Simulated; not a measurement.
Here is a calculation.

Contents of input.yaml:

```yaml
crystal:
  lattice:
    - [0.0, 2.92585, 2.92585]
    - [2.92585, 0.0, 2.92585]
    - [2.92585, 2.92585, 0.0]
  atoms:
    - { symbol: Hg, position: [0.0, 0.0, 0.0] }
    - { symbol: S, position: [0.75, 0.75, 0.75] }
hamiltonian:
  xc: pbe
  pseudopotentials: { kind: paw }
kpoints:
  mp_grid: { grid: [8, 8, 8] }
  band_path:
    path:
      - [[0.0, 0.0, 0.0], [0.5, 0.0, 0.5], [0.5, 0.25, 0.75], [0.375, 0.375, 0.75], [0.0, 0.0, 0.0], [0.5, 0.5, 0.5], [0.625, 0.25, 0.625], [0.5, 0.25, 0.75], [0.5, 0.5, 0.5], [0.375, 0.375, 0.75]]
      - [[0.625, 0.25, 0.625], [0.5, 0.0, 0.5]]
    npoints: 14
scf:
  occupations: { method: fermi_dirac, width: 0.05 }
  n_extra_bands: 6
output:
  forces: true
  stress: true
  eigenvalues: true
  fatbands: false
```

Potentials or basis: built-in PAW.

Launch:

```bash
$ dft run input.yaml --threads 2 --pin off --max-ram 5632MiB --backend cpu --events-out ev --progress --plain --runs-dir out
```

Predict the band gap on the k mesh.

none (metal or under the smearing width).

Predict the pressure.

4.3 GPa.

Levels at the corners of the path, in eV from the Fermi level:
| point | band 9 | band 10 | band 11 | band 12 | band 13 | band 14 | band 15 | band 16 | band 17 | band 18 |
| --- | --- | --- | --- | --- | --- | --- | --- | --- | --- | --- |
| Γ | -6.25 | -6.25 | -0.50 | -0.06 | -0.06 | -0.06 | 5.94 | 5.94 | 5.94 | 9.91 |
| X | -6.09 | -5.81 | -4.92 | -2.39 | -2.39 | 3.18 | 3.37 | 8.45 | 10.19 | 10.19 |
| W | -6.31 | -5.47 | -5.21 | -2.88 | -2.38 | 3.77 | 5.24 | 6.70 | 7.81 | 10.56 |
| K | -6.17 | -5.60 | -5.16 | -2.93 | -1.95 | 3.28 | 4.65 | 8.06 | 8.44 | 9.11 |
| Γ | -6.25 | -6.25 | -0.50 | -0.06 | -0.06 | -0.06 | 5.94 | 5.94 | 5.94 | 9.91 |
| L | -6.17 | -5.84 | -5.57 | -1.04 | -1.04 | 1.55 | 6.68 | 6.68 | 6.87 | 10.10 |
| U | -6.17 | -5.60 | -5.16 | -2.93 | -1.95 | 3.28 | 4.65 | 8.06 | 8.44 | 9.11 |
| W | -6.31 | -5.47 | -5.21 | -2.88 | -2.38 | 3.77 | 5.24 | 6.70 | 7.81 | 10.56 |
| L | -6.17 | -5.84 | -5.57 | -1.04 | -1.04 | 1.55 | 6.68 | 6.68 | 6.87 | 10.10 |
| K | -6.17 | -5.60 | -5.16 | -2.93 | -1.95 | 3.28 | 4.65 | 8.06 | 8.44 | 9.11 |
| U | -6.17 | -5.60 | -5.16 | -2.93 | -1.95 | 3.28 | 4.65 | 8.06 | 8.44 | 9.11 |
| X | -6.09 | -5.81 | -4.92 | -2.39 | -2.39 | 3.18 | 3.37 | 8.45 | 10.19 | 10.19 |

Caveat: spin-orbit coupling is left out, which moves the levels of the heavy elements.

The PBE band structure behind this (2 atoms in its input) needed 3.9 s on 2 threads of Arm Neoverse V1, with a peak memory of 0.32 GiB. The host was shared, so the time is rough. The program was a development build.
